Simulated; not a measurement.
# Na₃AlP₂H₂O₉: Electric field gradients

The cell is a computed structure from the Materials Project (it need not be an observed phase), taken as it stands.

```
Na Al H P O
1.0
     7.71811   -3.55803    0.00000
     7.71811    3.55803    0.00000
    -0.82580    0.00000    7.09149
Na Al H P O
6 2 4 4 18
Direct
  0.23489 0.76511 0.00000
  0.76511 0.23489 0.00000
  0.61023 0.61023 0.70927
  0.38976 0.38976 0.29073
  0.50000 0.00000 0.50000
  0.00000 0.50000 0.50000
  0.50000 0.00000 0.00000
  0.00000 0.50000 0.00000
  0.06247 0.06247 0.40376
  0.93753 0.93753 0.59624
  0.19319 0.19319 0.17522
  0.80681 0.80681 0.82478
  0.37711 0.37711 0.77416
  0.62289 0.62289 0.22584
  0.11977 0.11977 0.70997
  0.88023 0.88023 0.29003
  0.47645 0.47645 0.78732
  0.52355 0.52355 0.21268
  0.33359 0.33359 0.56975
  0.66641 0.66641 0.43025
  0.52762 0.16830 0.88081
  0.16830 0.52762 0.88081
  0.47238 0.83170 0.11919
  0.83170 0.47238 0.11919
  0.35052 0.99027 0.77660
  0.99027 0.35052 0.77660
  0.64948 0.00973 0.22340
  0.00973 0.64948 0.22340
  0.02587 0.02587 0.75855
  0.97413 0.97413 0.24145
  0.12096 0.12096 0.48423
  0.87904 0.87904 0.51577
  0.24343 0.24343 0.10492
  0.75657 0.75657 0.89508
```

Atom numbers follow the list; atoms alike are taken as one site, whose name carries the number of the first.

Computed with an electronic-structure code: DFT, PBE, plane waves and PAW, scalar-relativistic, 420 eV cutoff, Γ-centred 4×4×3 k-points, Fermi–Dirac smearing 0.02 eV.

V_zz is the principal component of the electric field gradient with the largest magnitude, η = (V_xx − V_yy)/V_zz and C_Q = eQV_zz/h. Directions are in the Cartesian axes of the cell vectors above, for the atom listed; none is given where the gradient is under 0.02 or η is above 0.95.

```csv
site,first atom,first shell,V_zz (10²¹ V/m²),η,"direction of V_zz (x, y, z)"
Na1,1,6 O at 2.42–2.48 Å,0.57,0.03,0.94 0.00 -0.35
Na3,3,5 O at 2.20–2.48 Å,-1.53,0.10,0.91 0.00 -0.41
Na5,5,6 O at 2.22–2.66 Å; also 2 O at 3.00 Å,-2.56,0.63,0.55 0.79 0.27
Al,7,6 O at 1.89–1.96 Å,1.48,0.65,0.54 -0.16 0.83
H9,9,1 O at 1.01 Å; also 1 O at 1.68 Å,2.57,0.14,0.83 0.00 0.55
H11,11,1 O at 0.97 Å,4.19,0.05,0.86 0.00 -0.52
P13,13,4 O at 1.53–1.58 Å,2.90,0.86,0.00 1.00 0.00
P15,15,4 O at 1.53–1.61 Å,3.26,0.75,-0.08 0.00 1.00
O17,17,"1 P at 1.53 Å, 3 Na at 2.20–2.42 Å",8.56,0.15,1.00 0.00 0.05
O19,19,"1 P at 1.53 Å, 3 Na at 2.22–2.26 Å",8.61,0.02,0.31 0.00 0.95
O21,21,"1 P at 1.58 Å, 1 Al at 1.89 Å, angle 136°; also 3 Na at 2.48–3.19 Å",9.88,0.25,0.46 0.74 -0.49
O25,25,"1 P at 1.55 Å, 1 Al at 1.96 Å, angle 135°; also 3 Na at 2.48–3.25 Å",9.86,0.25,-0.50 0.77 -0.39
O29,29,"1 P at 1.53 Å; also 1 H at 1.68 Å, 2 Na at 2.47 Å",8.50,0.43,0.98 0.00 -0.19
O31,31,"1 H at 1.01 Å, 1 P at 1.61 Å, angle 117°; also 2 Na at 2.66 Å",12.03,0.85,0.41 0.00 0.91
O33,33,"1 H at 0.97 Å, 2 Al at 1.94 Å; also 3 Na at 2.48–3.33 Å",11.71,0.71,0.83 0.00 -0.56
```

At H9 and H11 V_zz points along its bond to O (within 1°) in each case. At O17 and O19 V_zz points along its shortest bond, to P (within 2°) in each case. At O21 and O25 V_zz points along the shorter of its two bonds, to P (within 8°) in each case.

Cost: the run behind this (34 atoms in its input) took 1.8 min on one thread of Arm Neoverse V2. The command was `dft run input.yaml --threads 1 --pin off --max-ram 2560MiB --backend cpu --events-out ev --progress --plain --runs-dir out`. The host was shared, so the time is rough. The program was a development build.
